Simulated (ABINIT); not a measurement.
# TlCl (Pm-3m) in ABINIT: settings compared

Aim: see how the results for TlCl move with the level of theory and the settings. Levels: PBE, PBE-EpsX. Tasks: dielectric tensor, single point.

Everything below comes from runs of ABINIT 10.8.3 (patched build). Logs are shortened: lines on timing, memory, paths and dates and some standing lists are left out, and cuts for length are marked. The log counts tension as positive stress, the text compression.

## Step 1: The crystal as given

It takes space group Pm-3m (No. 221, cubic). Conventional cell: a = 3.834 Å, b = 3.834 Å, c = 3.834 Å, α = 90.00°, β = 90.00°, γ = 90.00°. Tl (site symmetry m-3m) is surrounded by 8 Cl at 3.32 Å. Cl (site symmetry m-3m) has 8 Tl at 3.32 Å as nearest neighbours.

## Step 2: Dielectric tensor, PBE

run.abi reads:

```
# Datasets
ndtset 3

# Pseudopotentials
pp_dirpath "./"
pseudos "Tl.upf, Cl.upf"

# Structure
acell 3.834 3.834 3.834 Angstrom
rprim
     1.0000000000     0.0000000000     0.0000000000
     0.0000000000     1.0000000000     0.0000000000
     0.0000000000     0.0000000000     1.0000000000
ntypat 2
znucl 81 17
natom 2
typat 1 2
xred
            0.0            0.0            0.0
            1/2            1/2            1/2

# Plane-wave basis
ecut 26.0

# k points
ngkpt 4 4 4
nshiftk 1
shiftk 0.5 0.5 0.5

# Exchange and correlation
ixc 11

# Bands and occupations
nband 10
occopt 1

# SCF cycle
nstep 80
diemac 6.0

# Output
prteig 0
prtebands 0
prtwf 0
prtden 0
prtpot 0

# Dataset 1: ground state
kptopt1 1
tolvrs1 1.0e-15
prtwf1 1

# Dataset 2: derivatives of the wave functions by k
iscf2 -3
rfelfd2 2
rfdir2 1 1 1
getwfk2 1
kptopt2 2
nqpt2 1
qpt2 0.0 0.0 0.0
tolwfr2 1.0e-18
prtwf2 1

# Dataset 3: response at q = 0 to electric field
rfelfd3 3
rfdir3 1 1 1
getwfk3 1
getddk3 2
kptopt3 2
nqpt3 1
qpt3 0.0 0.0 0.0
tolvrs3 1.0e-10
```

mrgddb.in reads:

```
merged_DDB
TlCl
2
runo_DS1_DDB
runo_DS3_DDB
```

anaddb.abi reads:

```
ddb_filepath "merged_DDB"
output_file "anaddb.abo"
outdata_prefix "ana"
asr 1
chneut 1
dipdip 1
dieflag 2
enunit 0
```

Potentials or basis: PseudoDojo NC SR PBE v0.4.1 standard.

On the command line:

```
$ mpirun --bind-to none -np 4 abinit run.abi > log 2>&1
$ mrgddb < mrgddb.in > mrgddb.log 2>&1
$ anaddb anaddb.abi > anaddb.log 2>&1
```

run.abo:

```text
.Version 10.8.3 of ABINIT
 DATASET    1 : space group Pm -3 m (#221); Bravais cP (primitive cubic)
================================================================================
 Values of the parameters that define the memory need for DATASET  1.
     intxc =       0    ionmov =       0      iscf =       7    lmnmax =       6
     lnmax =       6     mgfft =      36  mpssoang =       3    mqgrid =    3001
     natom =       2  nloc_mem =       1    nspden =       1   nspinor =       1
    nsppol =       1      nsym =      48    n1xccc =    2501    ntypat =       2
    occopt =       1   xclevel =       2
       mpw =        2418          nfft =       46656          nkpt =           4
================================================================================
================================================================================

 DATASET    2 : space group Pm -3 m (#221); Bravais cP (primitive cubic)
================================================================================
 Values of the parameters that define the memory need for DATASET  2 (RF).
     intxc =       0      iscf =      -3    lmnmax =       6     lnmax =       6
     mgfft =      36  mpssoang =       3    mqgrid =    3001     natom =       2
  nloc_mem =       1    nspden =       1   nspinor =       1    nsppol =       1
      nsym =      48    n1xccc =    2501    ntypat =       2    occopt =       1
   xclevel =       2
      nfft =       46656          nkpt =          32
================================================================================
================================================================================

 DATASET    3 : space group Pm -3 m (#221); Bravais cP (primitive cubic)
================================================================================
 Values of the parameters that define the memory need for DATASET  3 (RF).
     intxc =       0      iscf =       7    lmnmax =       6     lnmax =       6
     mgfft =      36  mpssoang =       3    mqgrid =    3001     natom =       2
  nloc_mem =       1    nspden =       1   nspinor =       1    nsppol =       1
      nsym =      48    n1xccc =    2501    ntypat =       2    occopt =       1
   xclevel =       2
      nfft =       46656          nkpt =          32
================================================================================
================================================================================

--------------------------------------------------------------------------------
------------- Echo of variables that govern the present computation ------------
--------------------------------------------------------------------------------
 -outvars: echo values of preprocessed input variables --------
            acell      7.2452099667E+00  7.2452099667E+00  7.2452099667E+00 Bohr
              amu      2.04383300E+02  3.54527000E+01
           diemac      6.00000000E+00
             ecut      2.60000000E+01 Hartree
           getddk1          0
[... 519 lines left out ...]

 ----iterations are completed or convergence reached----

 Mean square residual over all n,k,spin=   82.302E-18; max=  82.942E-17

 2DEtotal=   -0.9585755693E+02 Ha. Also 2DEtotal=   -0.260841700621E+04 eV
    (  non-var. 2DEtotal :   -9.5857556918E+01 Ha)
================================================================================

 ---- first-order wavefunction calculations are completed ----

 ==> Compute Derivative Database <==
 The violation of the charge neutrality conditions
 by the effective charges is as follows :
    atom        electric field
 displacement     direction
       1               1        0.017043        0.000000
       1               2        0.000000        0.000000
       1               3        0.000000        0.000000
       2               1        0.000000        0.000000
       2               2        0.017043        0.000000
       2               3        0.000000        0.000000
       3               1        0.000000        0.000000
       3               2        0.000000        0.000000
       3               3        0.017043        0.000000

 Effective charge tensors after
 imposition of the charge neutrality (if requested by user),
 and eventual restriction to some part :
   atom    displacement
         1         1    2.018007E+00    0.000000E+00    0.000000E+00
         1         2    0.000000E+00    2.018007E+00    0.000000E+00
         1         3    0.000000E+00    0.000000E+00    2.018007E+00
         2         1   -2.018007E+00    0.000000E+00    0.000000E+00
         2         2    0.000000E+00   -2.018007E+00    0.000000E+00
         2         3    0.000000E+00    0.000000E+00   -2.018007E+00
 Now, the imaginary part of the dynamical matrix is zeroed

  Dielectric tensor, in cartesian coordinates,
     j1       j2             matrix element
  dir pert dir pert     real part    imaginary part

   1    4   1    4         5.2113904459        -0.0000000000

   2    4   2    4         5.2113904459        -0.0000000000

   3    4   3    4         5.2113904459        -0.0000000000

  Effective charges, in cartesian coordinates,
  (from electric field response)
   if specified in the inputs, charge neutrality has been imposed
     j1       j2             matrix element
  dir pert dir pert     real part    imaginary part

   1    1   1    4         2.0180066384         0.0000000000
   1    2   1    4        -2.0180066384         0.0000000000

   2    1   2    4         2.0180066384         0.0000000000
   2    2   2    4        -2.0180066384         0.0000000000

   3    1   3    4         2.0180066384         0.0000000000
   3    2   3    4        -2.0180066384         0.0000000000

== END DATASET(S) ==============================================================
================================================================================

 -outvars: echo values of variables after computation  --------
            acell      7.2452099667E+00  7.2452099667E+00  7.2452099667E+00 Bohr
           etotal1    -7.7277238820E+01
           etotal2    -2.6998666458E+01
           etotal3    -9.5857556930E+01
            fcart1    -0.0000000000E+00 -0.0000000000E+00 -0.0000000000E+00
                      -0.0000000000E+00 -0.0000000000E+00 -0.0000000000E+00
            fcart3     0.0000000000E+00  0.0000000000E+00  0.0000000000E+00
                       0.0000000000E+00  0.0000000000E+00  0.0000000000E+00
           strten1    -3.3355590227E-05 -3.3355590227E-05 -3.3355590227E-05
                       0.0000000000E+00  0.0000000000E+00  0.0000000000E+00
           strten3     0.0000000000E+00  0.0000000000E+00  0.0000000000E+00
                       0.0000000000E+00  0.0000000000E+00  0.0000000000E+00
           xangst      0.0000000000E+00  0.0000000000E+00  0.0000000000E+00
                       1.9170000000E+00  1.9170000000E+00  1.9170000000E+00
             xred      0.0000000000E+00  0.0000000000E+00  0.0000000000E+00
                       5.0000000000E-01  5.0000000000E-01  5.0000000000E-01
 Calculation completed.
```

anaddb.abo:

```text
.Version 10.8.3 of ANADDB
================================================================================

 -outvars_anaddb: echo values of input variables ----------------------

 Flags :
     dieflag         2
[... 47 lines left out ...]
         1         2    0.000000E+00    2.018007E+00    0.000000E+00
         1         3    0.000000E+00    0.000000E+00    2.018007E+00
         2         1   -2.018007E+00    0.000000E+00    0.000000E+00
         2         2    0.000000E+00   -2.018007E+00    0.000000E+00
         2         3    0.000000E+00    0.000000E+00   -2.018007E+00
 Now, the imaginary part of the dynamical matrix is zeroed

================================================================================

 anaddb : the run completed successfully.
```

It took 27 s on 4 MPI ranks of Arm Neoverse V1, shared host; peak memory 0.32 GiB.

Results:

```yaml
Free_energy: -2102.8208 eV
Pressure: 1.0 GPa
Electronic_dielectric_tensor_diagonal: 5.21
Born_charges_mean_of_the_diagonal: Tl +2.02; Cl -2.02 e
```

Electronic dielectric tensor:
```
5.21 0.00 0.00
0.00 5.21 0.00
0.00 0.00 5.21
```

Born effective charge tensors (e):
atom 1, Tl
```
2.02 0.00 0.00
0.00 2.02 0.00
0.00 0.00 2.02
```
atom 2, Cl
```
-2.02  0.00  0.00
 0.00 -2.02  0.00
 0.00  0.00 -2.02
```

Caveat: the k mesh is coarse (spacing up to 0.41 Å⁻¹), so the values aren't converged. The run has no spin-orbit coupling, so splittings on Tl are missing.

(Part 1 of 2 ends here.)
